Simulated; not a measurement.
Relax this structure to zero stress and force, keeping its symmetry:

```
Co Sn
1.0
     8.48625   -3.11951    0.00000
     8.48625    3.11951    0.00000
     0.00000    0.00000    6.24619
Co Sn
4 12
Direct
  0.42017 0.42017 0.00000
  0.92017 0.92017 0.50000
  0.57983 0.57983 0.00000
  0.07983 0.07983 0.50000
  0.83693 0.16307 0.16258
  0.33693 0.66307 0.33742
  0.66307 0.33693 0.66258
  0.16307 0.83693 0.83742
  0.02329 0.64685 0.19091
  0.52329 0.14685 0.30909
  0.14685 0.52329 0.69091
  0.64685 0.02329 0.80909
  0.35315 0.97671 0.19091
  0.85315 0.47671 0.30909
  0.47671 0.85315 0.69091
  0.97671 0.35315 0.80909
```

Level of theory: DFT PBE, scalar-relativistic, plane waves, PAW.

Cutoff 420 eV; k points 6×6×6 on the computed 16-atom cell (Γ-centred); Gaussian smearing, width 0.10 eV; no spin polarisation.

Question: What does it relax to?

Answer: The volume increases by 0.56 Å³/atom to 21.23 Å³/atom, and the energy falls by 6.6 meV/atom. Final structure:
```cif
data_structure
_symmetry_space_group_name_H-M 'Cmce'
_symmetry_Int_Tables_number 64
_cell_length_a 17.0782
_cell_length_b 6.2984
_cell_length_c 6.3168
_cell_angle_alpha 90.000
_cell_angle_beta 90.000
_cell_angle_gamma 90.000
_cell_volume 679.46
loop_
_atom_site_label
_atom_site_type_symbol
_atom_site_symmetry_multiplicity
_atom_site_Wyckoff_symbol
_atom_site_fract_x
_atom_site_fract_y
_atom_site_fract_z
_atom_site_occupancy
Co1 Co 8 d 0.42062 0.00000 0.00000 1
Sn1 Sn 8 f 0.00000 0.16332 0.16305 1
Sn2 Sn 16 g 0.33514 0.31633 0.18311 1
```

Course of the relaxation (steps run on the plane waves of an earlier cell, and the basis is chosen afresh near the end, so energy and pressure can step there; trial steps that raised the energy were taken back; energies are free energies):

```json
{"step": "1", "E − E_final (meV/atom)": "6.6", "largest force component (eV/Å)": "0.132", "P (GPa)": "2.65", "V (Å³/atom)": "20.67"}
{"step": "2", "E − E_final (meV/atom)": "6.1", "largest force component (eV/Å)": "0.113", "P (GPa)": "-2.03", "V (Å³/atom)": "21.93"}
{"step": "3", "E − E_final (meV/atom)": "0.5", "largest force component (eV/Å)": "0.047", "P (GPa)": "-0.23", "V (Å³/atom)": "21.33"}
{"step": "4", "E − E_final (meV/atom)": "0.3", "largest force component (eV/Å)": "0.023", "P (GPa)": "-0.01", "V (Å³/atom)": "21.23"}
{"step": "5", "E − E_final (meV/atom)": "0.2", "largest force component (eV/Å)": "0.002", "P (GPa)": "0.00", "V (Å³/atom)": "21.23"}
{"step": "6", "E − E_final (meV/atom)": "0.0", "largest force component (eV/Å)": "0.002", "P (GPa)": "0.01", "V (Å³/atom)": "21.23"}
```

Spin polarisation was left out, and a magnetic state may lie lower.

Cost: 1 run of about 21 core-minutes, on Intel Xeon Processor @ 2.70GHz (shared hosts).